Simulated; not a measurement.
MnRh:

```
CELL_PARAMETERS angstrom
3.04400 0.00000 0.00000
0.00000 3.04400 0.00000
0.00000 0.00000 3.04400
ATOMIC_POSITIONS crystal
Rh 0.50000 0.50000 0.50000
Mn 0.00000 0.00000 0.00000
```

```yaml
Program: an electronic-structure code
Task: relaxation of cell and atoms
Functional: PBE
Dispersion: D4
Potentials_or_basis: built-in PAW
Cutoff: "420 eV (not typed: the program's choice for these potentials)"
k_mesh: 9 × 9 × 9
Occupations: fermi-dirac, width 0.05 eV
Spin: collinear spin, ferromagnetic start
Starting_moments: "[0.6, 4.0] μB"
```

At the start: volume 14.10 Å³/atom.

How do energy, volume and symmetry change on relaxing?

It ends after 5 steps and the volume is 13.52 Å³/atom (-4.2 %); space group Pm-3m (No. 221, to 0.05 Å); moment 4.05 μB per cell.

The path:
| step | energy change (eV) | largest force (eV/Å) | volume (Å³) |
| --- | --- | --- | --- |
| 1 | 0.0000 | 0.0000 | 28.21 |
| 2 | -0.0264 | 0.0000 | 26.64 |
| 3 | -0.0298 | 0.0000 | 27.07 |
| 4 | -0.0298 | 0.0000 | 27.03 |
| 5 | -0.0291 | 0.0000 | 27.03 |

Final structure:
```cif
data_structure
_symmetry_space_group_name_H-M 'P 1'
_symmetry_Int_Tables_number 1
_cell_length_a 3.0012
_cell_length_b 3.0012
_cell_length_c 3.0012
_cell_angle_alpha 90.000
_cell_angle_beta 90.000
_cell_angle_gamma 90.000
_cell_volume 27.03
loop_
_atom_site_label
_atom_site_type_symbol
_atom_site_fract_x
_atom_site_fract_y
_atom_site_fract_z
_atom_site_occupancy
Rh1 Rh 0.50000 0.50000 0.50000 1
Mn1 Mn 0.00000 0.00000 0.00000 1
```

Caveat: the plane-wave basis is chosen anew once the cell has moved, so the energies of steps on either side of that aren't comparable; pairwise dispersion overbinds metals, which lowers pressure and volume.

The PBE+D4 cell relaxation behind this (2 atoms in its input) took 27 s of wall time on 2 threads of Intel Xeon at 2.5 GHz (Skylake/Cascade Lake), with a peak memory of 0.38 GiB. Command: `dft run input.yaml --threads 2 --pin off --max-ram 5632MiB --backend cpu --events-out ev --progress --plain --runs-dir out`. The host was shared, so the time is rough. The program was a development build.
